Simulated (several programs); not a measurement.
# Many methods on one cell: Sr2SnO4 (I4/mmm)

A 7-atom cell of Sr2SnO4 started from a crystallographic database, relaxed with r2SCAN in the unnamed code, was computed with several methods. It is tetragonal, I4/mmm (No. 139); conventional cell a = 4.057 Å, c = 12.623 Å, 14.84 Å³ an atom. Sr is surrounded by 9 O at 2.40–2.88 Å; Sn is surrounded by 6 O at 2.03–2.06 Å; O is surrounded by 1 Sn at 2.06 Å and 5 Sr at 2.40–2.88 Å; O is surrounded by 2 Sn at 2.03 Å and 4 Sr at 2.74 Å. Calculated for a static, non-magnetic cell.

```cif
data_structure
_symmetry_space_group_name_H-M 'I4/mmm'
_symmetry_Int_Tables_number 139
_cell_length_a 4.0568
_cell_length_b 4.0568
_cell_length_c 12.6225
_cell_angle_alpha 90.000
_cell_angle_beta 90.000
_cell_angle_gamma 90.000
_cell_volume 207.74
loop_
_atom_site_label
_atom_site_type_symbol
_atom_site_symmetry_multiplicity
_atom_site_Wyckoff_symbol
_atom_site_fract_x
_atom_site_fract_y
_atom_site_fract_z
_atom_site_occupancy
Sr1 Sr 4 e 0.00000 0.00000 0.35368 1
Sn1 Sn 2 a 0.00000 0.00000 0.00000 1
O1 O 4 e 0.00000 0.00000 0.16332 1
O2 O 4 c 0.50000 0.00000 0.00000 1
```

Gaps and times are for a single point on this cell; volume and bulk modulus come from each method's own relaxation or energy curve at fixed shape, which is too stiff where a cell has free coordinates or axes. Times are rough, from shared hosts (Arm Neoverse V1; Intel Xeon Platinum 8259CL CPU @ 2.50GHz). A double dagger marks a value from a curve with shape and coordinates held. PM6 (MOPAC), PM7 (MOPAC), GFN1-xTB (tblite) treat a cluster of cells at its zone centre, which samples few k points: where these miss a band edge, the gap comes out too large for that reason alone. Gaps from k meshes are read at a limited set of points (mesh, symmetry points, PBE's band edges), so each method's own least gap may be somewhat smaller. xTB and the PM methods were fitted mostly to molecules, and can miss a solid's gap by electronvolts. Minimal bases can be far off for gaps. Times of the plane-wave ladder aren't listed, since it ran on unlike processors and cards. GLLB-SC's gap includes the derivative discontinuity. d marks a direct gap, i an indirect one (no mark: not told apart), a dash a value that wasn't computed or didn't pass its checks.

```tsv
method	kind	gap (eV)	own volume (Å³/atom)	bulk modulus (GPa)	atoms computed	processor time
PBEsol	semilocal	–	14.74	–	7	–
PM7 (MOPAC)	semi-empirical	8.94	–	–	cluster	–
PM6 (MOPAC)	semi-empirical	5.74	–	–	cluster	–
light PBE (260 eV and a coarse mesh)	light plane-wave	2.84 i	–	–	7	2.7 s
GFN1-xTB (tblite)	tight binding	1.51	–	–	cluster	–
PBE	semilocal	2.93 i	15.31	117‡	7	–
LDA	semilocal	2.78 i	14.27	–	7	–
r2SCAN	semilocal	3.58 i	14.84	135‡	7	–
PBE/SZV (CP2K)	small basis	0.92 i	–	–	7	–
PBE/DZVP (CP2K)	small basis	2.73 i	15.56‡	110‡	7	–
PBE+SOC	semilocal	2.94 i	–	–	7	–
GLLB-SC (GPAW)	model potential	5.40	–	–	7	–
PBE0	hybrid	5.24 i	–	–	7	–
Hartree-Fock	exact exchange	13.11 i	–	–	7	–
DDH-PBE0	hybrid	5.28 i	–	–	7	–
HSE06	hybrid	4.51 i	–	–	7	–
```

Against HSE06 (4.51 eV) and with closed or daggered gaps left aside, the nearest gap at the points sampled is that of PBE0 (+0.73 eV) and the farthest that of Hartree-Fock (+8.60 eV). HSE06 is only a yardstick of convenience: for gaps this wide it usually falls short of measured ones, so a larger value can be the better one.

Volumes against r2SCAN's: PBEsol -0.7 %, PBE +3.2 %, LDA -3.8 %.

Runs without a result: GFN2-xTB (tblite) (single point).

Only the rows marked +SOC include spin-orbit coupling.
